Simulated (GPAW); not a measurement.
# Cu2O (Cuprite) (Pn-3m) in GPAW: further runs

One crystal, Cu2O (Cuprite), is run at these levels: TPSS, TASK, PW91; tasks: equation of state.

All numbers are computed with GPAW 26.7.0; they aren't measurements. Logs are shortened: lines on timing, memory, paths and dates and some standing lists are left out, and cuts for length are marked. The log counts tension as positive stress, the text compression.

**Experimental background.**

From “Phonons, Nature of Bonding and Their Relation to Anomalous Thermal Expansion Behavior of M2O (M=Au, Ag, Cu)”, 2013, arxiv:1311.4701, for a bulk crystal of Cu2O: bulk modulus 112 GPa.

The results are compared with them further down.

## (1) Starting point

Symmetry: Pn-3m, No. 224, cubic system. The conventional cell has a = 4.260 Å, b = 4.260 Å, c = 4.260 Å, α = 90.00°, β = 90.00°, γ = 90.00°. Around Cu (site symmetry -3m) lie 2 O at 1.84 Å. O (site symmetry -43m) has 4 Cu at 1.84 Å as nearest neighbours.

## (2) Equation of state, TPSS

The input, run.py:

```python
from ase import Atoms
from ase.eos import EquationOfState
from ase.io import Trajectory
from ase.units import GPa
from gpaw import GPAW, PW

atoms = Atoms(['Cu', 'Cu', 'Cu', 'Cu', 'O', 'O'],
              cell=[[4.26, 0.0, 0.0],
                    [0.0, 4.26, 0.0],
                    [0.0, 0.0, 4.26]],
              scaled_positions=[[0.75, 0.25, 0.75],
                                [0.75, 0.75, 0.25],
                                [0.25, 0.75, 0.75],
                                [0.25, 0.25, 0.25],
                                [0.5, 0.5, 0.5],
                                [0.0, 0.0, 0.0]],
              pbc=True)

traj = Trajectory('eos.traj', 'w')
volumes, energies = [], []
for x in [0.94, 0.96, 0.98, 1.0, 1.02, 1.04, 1.06]:
    a = atoms.copy()
    a.set_cell(atoms.cell * x**(1 / 3), scale_atoms=True)
    calc = GPAW(mode=PW(800),
                xc='MGGA_X_TPSS+MGGA_C_TPSS',
                kpts={'size': (5, 5, 5), 'gamma': True},
                occupations={'name': 'fermi-dirac', 'width': 0.05},
                nbands=51,
                convergence={'density': 1e-05, 'energy': 1e-05},
                eigensolver='davidson',
                maxiter=150,
                txt=f'eos-{x:.2f}.txt')
    a.calc = calc
    energies.append(a.get_potential_energy(force_consistent=True))
    volumes.append(a.get_volume())
    p = -a.get_stress()[:3].mean() / GPa
    calc.write(f'eos-{x:.2f}.gpw')
    traj.write(a)
    print(f'{x:.2f} {volumes[-1]:10.4f} A^3 {energies[-1]:14.6f} eV {p:9.3f} GPa', flush=True)

v0, e0, B = EquationOfState(volumes, energies, eos='birchmurnaghan').fit()
print(f'V0 = {v0:.4f} A^3, E0 = {e0:.6f} eV, B0 = {B / GPa:.2f} GPa')
```

Potentials or basis: GPAW PAW data sets (gpaw-data 1.2.1), pw.

Launch:

```sh
$ OMP_NUM_THREADS=1 python run.py
```

Output:

```text
__  _  _
 | _ |_)|_||  |
 |__||  | ||/\| - 26.7.0

Input parameters:
  mode=PW(ecut=800.0),
  convergence={'density': 1e-05, 'energy': 1e-05},
  eigensolver=Davidson(niter=2),
  kpts=MonkhorstPack(size=(5, 5, 5), gamma=True),
  maxiter=150,
  nbands=51,
  occupations=Occupations(name='fermi-dirac', width=0.05),
  xc=XC(name='MGGA_X_TPSS+MGGA_C_TPSS')

Diagonalizing LCAO Hamiltonian
Converting LCAO to pw mode
    .---------.
   /|         |
  / | Cu      |
 *  |         |
 |  |  O CuCu |
 |  .---------.
 | /Cu       /
 |/         /
 O---------*

Atoms  # Å, Bohr magnetons
|   | symbol |        x |        y |        z |    initial magnetic moments |
|---|--------|----------|----------|----------|-----------------------------|
| 0 |     Cu | 3.129778 | 1.043259 | 3.129778 | ( 0.0000,  0.0000,  0.0000) |
| 1 |     Cu | 3.129778 | 3.129778 | 1.043259 | ( 0.0000,  0.0000,  0.0000) |
| 2 |     Cu | 1.043259 | 3.129778 | 3.129778 | ( 0.0000,  0.0000,  0.0000) |
| 3 |     Cu | 1.043259 | 1.043259 | 1.043259 | ( 0.0000,  0.0000,  0.0000) |
| 4 |      O | 2.086518 | 2.086518 | 2.086518 | ( 0.0000,  0.0000,  0.0000) |
| 5 |      O | 0.000000 | 0.000000 | 0.000000 | ( 0.0000,  0.0000,  0.0000) |

Unit cell  # Å
| periodic |        x |        y |        z |  lengths |    angles |
|----------|----------|----------|----------|----------|-----------|
|      yes | 4.173037 | 0.000000 | 0.000000 | 4.173037 | 90.000000 |
|      yes | 0.000000 | 4.173037 | 0.000000 | 4.173037 | 90.000000 |
|      yes | 0.000000 | 0.000000 | 4.173037 | 4.173037 | 90.000000 |

Number of symmetries: 24
Symmetry operations  # r_c * U_cc + t_c -> r_c
|    | kind |            matrix            |
|----|------|------------------------------|
|  0 |  E   |  1, 0, 0,  0, 1, 0,  0, 0, 1 |
|  1 |  σ   |  1, 0, 0,  0, 0, 1,  0, 1, 0 |
|  2 |  σ   |  1, 0, 0,  0, 0,-1,  0,-1, 0 |
|  3 |  C2  |  1, 0, 0,  0,-1, 0,  0, 0,-1 |
|  4 |  σ   |  0, 1, 0,  1, 0, 0,  0, 0, 1 |
|  5 |  C3  |  0, 1, 0,  0, 0, 1,  1, 0, 0 |
|  6 |  C3  |  0, 1, 0,  0, 0,-1, -1, 0, 0 |
|  7 |  S4  |  0, 1, 0, -1, 0, 0,  0, 0,-1 |
|  8 |  C3  |  0, 0, 1,  1, 0, 0,  0, 1, 0 |
|  9 |  σ   |  0, 0, 1,  0, 1, 0,  1, 0, 0 |
| 10 |  S4  |  0, 0, 1,  0,-1, 0, -1, 0, 0 |
| 11 |  C3  |  0, 0, 1, -1, 0, 0,  0,-1, 0 |
| 12 |  C3  |  0, 0,-1,  1, 0, 0,  0,-1, 0 |
| 13 |  σ   |  0, 0,-1,  0, 1, 0, -1, 0, 0 |
| 14 |  S4  |  0, 0,-1,  0,-1, 0,  1, 0, 0 |
| 15 |  C3  |  0, 0,-1, -1, 0, 0,  0, 1, 0 |
| 16 |  S4  |  0,-1, 0,  1, 0, 0,  0, 0,-1 |
| 17 |  C3  |  0,-1, 0,  0, 0, 1, -1, 0, 0 |
| 18 |  C3  |  0,-1, 0,  0, 0,-1,  1, 0, 0 |
| 19 |  σ   |  0,-1, 0, -1, 0, 0,  0, 0, 1 |
| 20 |  C2  | -1, 0, 0,  0, 1, 0,  0, 0,-1 |
| 21 |  S4  | -1, 0, 0,  0, 0, 1,  0,-1, 0 |
| 22 |  S4  | -1, 0, 0,  0, 0,-1,  0, 1, 0 |
| 23 |  C2  | -1, 0, 0,  0,-1, 0,  0, 0, 1 |

BZ-sampling:
  Number of BZ points: 125
  Number of IBZ points: 10

  Monkhorst-Pack size: [5, 5, 5]
  Monkhorst-Pack shift: [0, 0, 0]

K-points  # in reciprocal-cell coordinates
|   |                                coordinates |     weight |
|---|--------------------------------------------|------------|
| 0 | (  0.00000000,   0.00000000,   0.00000000) | 0.00800000 |
| 1 | (  0.20000000,   0.00000000,   0.00000000) | 0.04800000 |
| 2 | (  0.20000000,   0.20000000,   0.00000000) | 0.09600000 |
| 3 | (  0.20000000,   0.20000000,   0.20000000) | 0.06400000 |
| 4 | (  0.40000000,   0.00000000,   0.00000000) | 0.04800000 |
| 5 | (  0.40000000,   0.20000000,   0.00000000) | 0.19200000 |
| 6 | (  0.40000000,   0.20000000,   0.20000000) | 0.19200000 |
| 7 | (  0.40000000,   0.40000000,   0.00000000) | 0.09600000 |
| 8 | (  0.40000000,   0.40000000,   0.20000000) | 0.19200000 |
| 9 | (  0.40000000,   0.40000000,   0.40000000) | 0.06400000 |

Plane wave coefficients: 3759
Cutoff: 800.0 eV

Spin-components: 1 (collinear spins)
Bands:           51
Projectors:      34
Spin-degeneracy: 2
Datatype:        complex128

Parallelization:
  kpt:    1
  domain: 1
  band:   1

Density:
  Valence electrons: 56.0
  Components: 1
  Grid points: [28 28 28]
  Charge: 0.0  # |e|

Potential:
  Grid points: [28 28 28]

species:
  Cu:
    name:    Copper
    Z:       29.0
    valence: 11
    core:    18
    charge:  0.0  # [|e|]
    compensation charges:
      type: gauss
      rc: 0.33  # [Å]
      lmax: 2
    cutoffs:
      filter: 2.06  # [Å]
      core: 2.43  # [Å]
    projectors
    | kind |    occ | energy [eV] | rcut [Å] |
    |------|--------|-------------|----------|
    |   4s |  1.000 |      -4.609 |    1.164 |
    |   4p |  0.000 |      -0.698 |    1.164 |
    |   3d | 10.000 |      -5.039 |    1.058 |
    |    s |        |      22.603 |    1.164 |
    |    p |        |      26.513 |    1.164 |
    |    d |        |      22.172 |    1.058 |

    Using partial waves for Cu as LCAO basis

  O:
    name:    Oxygen
    Z:       8.0
    valence: 6
    core:    2
    charge:  0.0  # [|e|]
    compensation charges:
      type: gauss
      rc: 0.21  # [Å]
      lmax: 2
    cutoffs:
      filter: 1.17  # [Å]
      core: 0.83  # [Å]
    projectors
    | kind |    occ | energy [eV] | rcut [Å] |
    |------|--------|-------------|----------|
    |   2s |  2.000 |     -23.961 |    0.688 |
    |   2p |  4.000 |      -9.029 |    0.598 |
    |    s |        |       3.251 |    0.688 |
    |    p |        |      18.182 |    0.598 |
    |    d |        |       0.000 |    0.619 |

    Using partial waves for O as LCAO basis

Reference energy: -184167.511967  # eV

eigensolver:
  Davidson
  Converge bands: occupied
  niter=2

density mixing:
  MSR1-Mixer
  Pratt-step length: 0.05
  Maximum mixing coefficient: 0.75
  Old densities: 10
  SVD Regularization: 0.005
  Good broyden scale: 1.0
  Trust region scale: 1.0
  Backstep threshold: 4.0
  History deletion threshold: 6.0
  Fourier metric: weight=20.0, sigma=0.015

occupation numbers:
  Fermi-Dirac:
    width: 0.0500  # eV

poisson solver:
  ecut: 6400.0  # eV

xc functional:
  name: MGGA_X_TPSS+MGGA_C_TPSS with 2 nearest neighbor stencil

convergence criteria:
- Maximum integral of absolute [dens]ity change: 1e-05 electrons / valence electron
- Maximum [total energy] change in last 3 cyles: 1e-05 eV / valence electron
- Maximum integral of absolute [eigenst]ate change: 4e-08 eV^2 / valence electron
maximum number of iterations: 150

SCF iterations
|iter     | |      energy | eigst |  dens |
|---------|-|-------------|-------|-------|
|iter:   1| |  373.229439 | +3.49 |       |
|iter:   2| |   25.884928 | +1.44 | -0.66 |
|iter:   3| |  -74.079087 | +1.27 | -0.75 |
|iter:   4| |  -71.721846 | -0.57 | -0.81 |
|iter:   5| |  -62.035770 | -1.09 | -0.87 |
|iter:   6| |  -61.276921 | -1.64 | -1.21 |
|iter:   7| |  -61.402468 | -2.37 | -1.36 |
|iter:   8| |  -61.415391 | -2.21 | -1.42 |
|iter:   9| |  -60.915944 | -2.14 | -1.62 |
|iter:  10| |  -61.393857 | -1.99 | -2.02 |
|iter:  11| |  -61.553719 | -3.04 | -1.67 |
|iter:  12| |  -61.201153 | -2.82 | -1.59 |
|iter:  13| |  -60.931311 | -2.52 | -1.76 |
|iter:  14| |  -60.935015 | -3.20 | -2.32 |
|iter:  15| |  -60.935117 | -4.74 | -2.77 |
|iter:  16| |  -60.935047c| -5.05 | -3.09 |
|iter:  17| |  -60.935058c| -5.85 | -3.72 |
|iter:  18| |  -60.935059c| -6.56 | -4.02 |
|iter:  19| |  -60.935059c| -7.27 | -4.90 |
|iter:  20| |  -60.935059c| -8.03c| -5.31c|

Converged in 20 steps
Energy contributions relative to reference atoms: (reference = -184167.511967)

Energy contributions:
  Kinetic:          -2.898702
  Coulomb:          -5.756411
  Zero:              1.127709
  External:          0.000000
  Xc:              -53.407642
  Entropy:          -0.000026
  Spinorbit:         0.000000
  ----------------------------
  Free energy:     -60.935072
  Extrapolated:    -60.935059

dipole moment: (-11.694364, -11.694364, -11.694364)  # |e|*Ang

Fermi level: 6.420
Eigenvalues  # (at kpt = [0.000, 0.000, 0.000])
| band index |      eig [eV] | occ [0-2] |
|------------|---------------|-----------|
|          0 |       -15.189 |     2.000 |
|        ... |               |           |
|         20 |         4.018 |     2.000 |
|         21 |         4.018 |     2.000 |
|         22 |         4.296 |     2.000 |
|         23 |         4.296 |     2.000 |
|         24 |         4.296 |     2.000 |
|         25 |         6.028 |     1.999 |
[... 8 lines left out ...]
|         34 |        15.567 |     0.000 |
|         35 |        15.567 |     0.000 |
|        ... |               |           |
|         50 |        30.186 |     0.000 |

Gap: 0.706 eV
Transition (v -> c):
  (s=0, k=0, n=27, [0.00, 0.00, 0.00]) -> (s=0, k=0, n=28, [0.00, 0.00, 0.00])
No difference between direct/indirect transitions

Stress tensor  # eV/Ang^3
|         x |         y |         z |
|-----------|-----------|-----------|
| -0.080511 |  0.000000 | -0.000000 |
|  0.000000 | -0.080511 |  0.000000 |
| -0.000000 |  0.000000 | -0.080511 |

# Writing to eos-0.94.gpw (mode='')
```

stdout:

```text
0.94    72.6702 A^3     -60.935072 eV    12.899 GPa
0.96    74.2164 A^3     -61.048216 eV     9.302 GPa
0.98    75.7626 A^3     -61.128306 eV     6.088 GPa
1.00    77.3088 A^3     -61.179171 eV     3.211 GPa
1.02    78.8550 A^3     -61.203437 eV     0.636 GPa
1.04    80.4011 A^3     -61.203074 eV    -1.674 GPa
1.06    81.9473 A^3     -61.182544 eV    -3.732 GPa
V0 = 79.6418 A^3, E0 = -61.206129 eV, B0 = 120.09 GPa
```

Wall time 18 min (1 thread of Arm Neoverse V2, shared host); peak memory 0.84 GiB.

What came out:

| Item | Value |
| --- | --- |
| Equilibrium volume | 13.27 Å³/atom (rough: see the caveat) |
| Bulk modulus | 120 GPa (rough) |

Energy against volume, from the lowest point:
| volume (Å³/atom) | energy (meV/atom) |
| --- | --- |
| 12.112 | 44.73 |
| 12.369 | 25.87 |
| 12.627 | 12.52 |
| 12.885 | 4.04 |
| 13.142 | 0.00 |
| 13.400 | 0.06 |
| 13.658 | 3.48 |

Caveat: with these Cu and Au data sets, volumes or pressures lay over 1.5 % or 2 GPa off other programs in two to four cells of ten; the PAW data sets were made with another functional, which shifts forces and pressure a little; the run has no spin polarisation.

(Part 1 of 2 ends here.)
